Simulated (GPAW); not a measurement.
Runs of GPAW 26.7.0 on TiZn. Symmetry: Pm-3m, No. 221, cubic system. Conventional cell: a = 3.124 Å, b = 3.124 Å, c = 3.124 Å, α = 90.00°, β = 90.00°, γ = 90.00°. Zn (site symmetry m-3m) has 8 Ti at 2.71 Å as nearest neighbours. Ti (site symmetry m-3m) is surrounded by 8 Zn at 2.71 Å. The cell comes from a database or a generator and needn't be the stable form of this composition.

```tsv
level	potentials or basis	cell	smearing	gap on the mesh (eV)	pressure (GPa)
PBEsol	PAW data sets generated in the run's folder for this functional, pw	as given	gaussian 0.05 eV	0.20	-3.1
PBE	GPAW PAW data sets (gpaw-data 1.2.1), pw	strain = -0.02	fermi-dirac 0.05 eV	(a)	4.8
PBE	GPAW PAW data sets (gpaw-data 1.2.1), pw	strain = 0.01	fermi-dirac 0.05 eV	0.15	(b)
PBE	GPAW PAW data sets (gpaw-data 1.2.1), pw	as given	gaussian 0.05 eV	0.20	2.1
```

Alike in all rows: task single point; no spin polarisation; k mesh 9 × 9 × 9; cutoff (eV) 600.

Q: Fill in the values left out.

A: (a) 0.09; (b) 0.9.

Caveats: an odd mesh through Γ misses points on the zone boundary, where band edges often lie; the density grid can change from cell to cell, which puts small steps into energies and stress (some runs).

Wall-clock times with 2 atoms in the input: PBEsol single point, 24 s; PBE single point (3 runs), 20 to 42 s each. They ran on one thread of Arm Neoverse V1. This isn't a like-for-like benchmark. The hosts were shared with other jobs.
